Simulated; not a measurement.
**Ta₂C: field gradients at two levels of theory**

Cell: a structure deposited in the COD, its atoms then relaxed with PBE in this cell.

```
CELL_PARAMETERS angstrom
3.10590 0.00000 0.00000
-1.55295 2.68979 0.00000
0.00000 0.00000 4.94640
ATOMIC_POSITIONS crystal
Ta 0.33333 0.66667 0.25352
Ta 0.66667 0.33333 0.74648
C 0.00000 0.00000 0.00000
```

Sites (sets of like atoms) are named by element and the number of their first atom in this list.

First run. Method: Kohn–Sham DFT, PBE, plane waves and PAW, scalar-relativistic, 420 eV cutoff, Γ-centred 17×17×10 k-points, Fermi–Dirac smearing 0.05 eV.

```json
{"site": "Ta", "atom": "1", "V_zz (10²¹ V/m²)": "-8.42", "η": "0.00"}
```

Second run. The same atoms and settings, except that the functional is r2SCAN and the cutoff is 500 eV.

Q: Given the first result, estimate the second.

A: 

| site | atom | V_zz | η | change of V_zz |
| --- | --- | --- | --- | --- |
| Ta | 1 | -8.17 | 0.00 | +0.25 |

The largest change of V_zz is on Ta, from -8.42 to -8.17. In per cent, |V_zz| changes by -3 on Ta (all sites that start above 2). Sites with |V_zz| of 0.02 or less aren't listed.

With no gap above 0.1 eV, as in a metal, the gradients can converge slowly in k. Without spin–orbit coupling the gradients at and beside Ta can be off by some per cent, at some sites by more. With these PAW files V_zz is typically within 2 to 3 % of all-electron values, but misses above 10 % occur on Ta.

Timing: of two timed runs behind this (inputs of 3 atoms), the shorter took 32 s of wall time and the longer 42 s, on one thread of Intel Xeon Platinum 8259CL (Skylake/Cascade Lake). Launch command: `dft run input.yaml --threads 1 --pin off --max-ram 3072MiB --backend cpu --events-out ev --progress --plain --runs-dir out`. The hosts were shared with other jobs. The program was a development build.
